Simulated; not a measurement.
Input for the program (plane-wave DFT, PAW):

```yaml
crystal:
  lattice:
    - [4.0797482437, 0.0, 0.0]
    - [0.0, 4.0797482437, 0.0]
    - [0.0, 0.0, 4.0797482437]
  atoms:
    - { symbol: K, position: [0.0, 0.0, 0.0] }
    - { symbol: Ni, position: [0.5, 0.5, 0.5], spin: 1.86 }
    - { symbol: F, position: [0.5, 0.5, 0.0] }
    - { symbol: F, position: [0.0, 0.5, 0.5] }
    - { symbol: F, position: [0.5, 0.0, 0.5] }
basis:
  ecutwfc: 420
kpoints:
  mp_grid: { grid: [8, 8, 8] }
hamiltonian:
  xc: pbe
scf:
  occupations: { method: gaussian, width: 0.02 }
  n_extra_bands: 20
output:
  forces: false
  stress: false
  eigenvalues: true
  populations: true
  optics: { e_range: [0, 14], sigma: 0.1, nscf_kmesh: { grid: [12, 12, 12] } }
magnetization:
  spin_polarized: true
checkpoint:
  read: start.run
  write: ck
  compress: false
  write_wavefunctions: false
  write_every: 100000
```

Run as
```bash
dft run input.yaml --threads 1 --pin off --max-ram 2560MiB --backend cpu --events-out ev --progress --plain --runs-dir out
```

The calculation used an electronic-structure code, DFT PBE, scalar-relativistic, plane waves, PAW.

From the run's log, abridged (iterations and final results):

```
SCF iter   1: F=—  HF=-9805.113021 eV  |F-HF|=—  |Δ(HF+E_count)|=         —  Δρ=1.74e-5 (↑1.74e-5 ↓1.29e-5) dr2=1.31e-7  dr2_m=4.50e-8  M=2.000 μB ∫|m|=2.030 μB  β_m=0.30  ethr=3.80e-7  ⟨swp⟩=5.4  Hψ=22825  notcnv=0  defer=3
spin=Collinear: Resta preconditioning applied to the charge; magnetization (m = ρ↑ − ρ↓) channel mixes plain (no charge-response kernel on spin).
SCF iter   2: F=—  HF=-9805.113022 eV  |F-HF|=—  |Δ(HF+E_count)|=   4.51e-7  Δρ=1.13e-5 (↑9.64e-6 ↓1.13e-5) dr2=4.01e-8  dr2_m=3.19e-8  M=2.000 μB ∫|m|=2.030 μB  β_m=0.45  ethr=2.74e-10  ⟨swp⟩=2.6  Hψ=4983  notcnv=0  defer=1
SCF iter   3: F=—  HF=-9805.113022 eV  |F-HF|=—  |Δ(HF+E_count)|=   5.62e-8  Δρ=5.59e-6 (↑5.59e-6 ↓5.25e-6) dr2=1.01e-8  dr2_m=8.01e-9  M=2.000 μB ∫|m|=2.030 μB  β_m=0.63  ethr=8.36e-11  ⟨swp⟩=2.0  Hψ=3335  notcnv=0
SCF iter   4: F=—  HF=-9805.113022 eV  |F-HF|=—  |Δ(HF+E_count)|=   2.02e-8  Δρ=4.78e-7 (↑3.27e-7 ↓4.78e-7) dr2=2.22e-10  dr2_m=7.43e-12  M=2.000 μB ∫|m|=2.030 μB  β_m=0.59  ethr=2.11e-11  ⟨swp⟩=2.1  Hψ=4323  notcnv=0
SCF iter   5: F=—  HF=-9805.113022 eV  |F-HF|=—  |Δ(HF+E_count)|=  1.64e-11  Δρ=2.43e-7 (↑2.10e-7 ↓2.43e-7) dr2=6.89e-11  dr2_m=4.55e-12  M=2.000 μB ∫|m|=2.030 μB  β_m=0.79  ethr=1.00e-12  ⟨swp⟩=2.5  Hψ=4336  notcnv=0
SCF iter   6: F=-9805.113022 eV  HF=-9805.113022 eV  |F-HF|=0.00e0  |Δ(HF+E_count)|=  3.82e-11  Δρ=3.15e-8 (↑3.15e-8 ↓3.15e-8) dr2=2.20e-12  dr2_m=1.38e-13  M=2.000 μB ∫|m|=2.030 μB  ethr=1.00e-12  ⟨swp⟩=2.6  Hψ=7890  notcnv=0
SCF 1 converged in 6 iterations: F = -9805.113022 eV  dr2 = 2.20e-12
SCF converged after 6 iterations
Magnetization: 2.0000 μB (25.0000 up, 23.0000 down)
Absolute magnetization: 2.0286 μB (∫|ρ↑−ρ↓|, with the PAW one-centre terms)
Spin contamination: 0.0015 ħ² per cell (⟨S²⟩ above its minimum at these occupations)
Per-site moments (μB) at R_I (Å): [(-0.00070912, 1.18998728), (1.69160760, 0.84144807), (0.07974043, 0.84144807), (0.07974043, 0.84144807), (0.07974043, 0.84144807)]
Free energy (F): -9805.113022 eV
Harris-Foulkes:  -9805.113022 eV  (|F-HF|=0.00e0)
Internal energy: -9805.113022 eV  (E = F + TS)
E sigma→0 (E₀):  -9805.113022 eV
Fermi energy:    6.014205 eV
--- Per-component energies (eV) ---
  E_band       = -655.822548
  E_kinetic    = 1147.162161
  E_local      = -7284.441932  (includes V_loc(G=0)·N_el)
  E_nonlocal   = 877.702202
  E_hartree    = 2969.038158
  E_xc         = -456.378942
  E_vxc        = -576.950090  (∫ρ·V_xc dr)
  E_paw        = -3016.884893  (= ΣΔE_a)
  E_vpaw       = -757.378466  (= ΣTr[D̂ρ^β])
  E_aug_tail   = 0.007315  (compensation charges beyond the density's cutoff)
  E_ewald      = -4041.317092
  E_smearing   =  0.000000  (= −TS)
--- Band table (eV; the first three rows and the last of 70) ---
  k-point 0 ↑: bands = ["-98.5530", "-58.9293", "-58.9293", "-58.9293", "-22.4438", "-16.9812", "-16.4344", "-16.4344", "-5.9256", "-5.9256", "-5.9256", "0.5710", "0.5710", "0.5710", "2.5307", "2.5307", "2.5307", "2.6898", "2.6898", "2.6898", "3.1297", "3.1297", "3.7923", "3.7923", "3.7923", "9.2429", "13.3692", "13.3692", "14.9167", "15.6966", "15.6966", "15.6966", "18.9638", "18.9638", "18.9638", "24.2513", "24.2513", "24.2513", "24.3688", "24.3688", "26.8257", "26.8257", "26.8257", "27.1417"]
  k-point 1 ↑: bands = ["-98.5530", "-58.9294", "-58.9293", "-58.9293", "-22.4409", "-16.9640", "-16.4475", "-16.4335", "-5.9262", "-5.9197", "-5.9197", "0.3902", "0.5860", "0.5860", "2.3961", "2.4295", "2.4295", "2.5013", "2.6418", "2.6418", "3.1300", "3.4976", "3.7937", "3.9217", "3.9217", "9.5233", "13.4924", "13.5038", "15.0003", "15.6961", "15.6961", "15.7270", "18.8699", "19.0836", "19.0836", "23.6476", "23.6476", "23.8127", "23.9375", "24.3793", "26.6916", "26.8021", "27.1665", "27.1665"]
  k-point 2 ↑: bands = ["-98.5530", "-58.9295", "-58.9293", "-58.9293", "-22.4340", "-16.9191", "-16.4824", "-16.4313", "-5.9275", "-5.9054", "-5.9054", "0.0016", "0.6263", "0.6263", "2.0726", "2.1822", "2.1822", "2.4307", "2.5918", "2.5918", "3.1305", "3.7969", "3.9569", "4.1672", "4.1672", "10.2819", "13.6918", "13.8005", "15.3244", "15.6930", "15.6930", "15.8037", "18.6478", "19.4319", "19.4319", "22.6098", "22.6098", "22.6359", "23.3068", "24.4087", "26.0404", "26.0722", "27.4263", "27.4263"]
  k-point 34 ↓: bands = ["-96.3340", "-56.7639", "-56.7639", "-56.7639", "-22.4008", "-16.3951", "-16.3951", "-16.3951", "-6.0723", "-6.0723", "-6.0723", "-0.9545", "0.9301", "0.9301", "1.2467", "1.2467", "1.2467", "3.1564", "3.1564", "3.1564", "5.5718", "5.5718", "5.5718", "8.2033", "8.2033", "13.3556", "13.3556", "13.3556", "16.2130", "16.7719", "17.0113", "17.0113", "18.0375", "18.0375", "18.0375", "19.5529", "19.5529", "19.5529", "26.6529", "26.6529", "26.6529", "28.5828", "28.5828", "28.5828"]
--- Löwdin populations: 5 sites ---
  site symbol q [e]    m [muB]
     0      K      8.1844    -0.0009
     1     Ni     16.6685     1.7075
     2      F      7.6620     0.0967
     3      F      7.6620     0.0967
     4      F      7.6620     0.0967
  spilling = 0.003357 (of n_electrons = 48.000000)
```

The run converged.

The run took 2.7 min on 1 thread of AMD EPYC 7R43 64-Core Processor (Zen 3), with other jobs on the host, peak memory 1.6 GiB.

The run starts from the saved density of an earlier one, so iterations and time are fewer than from atoms.

The cell holds one magnetic atom, so it can only be ferromagnetic; an antiferromagnetic order may lie lower.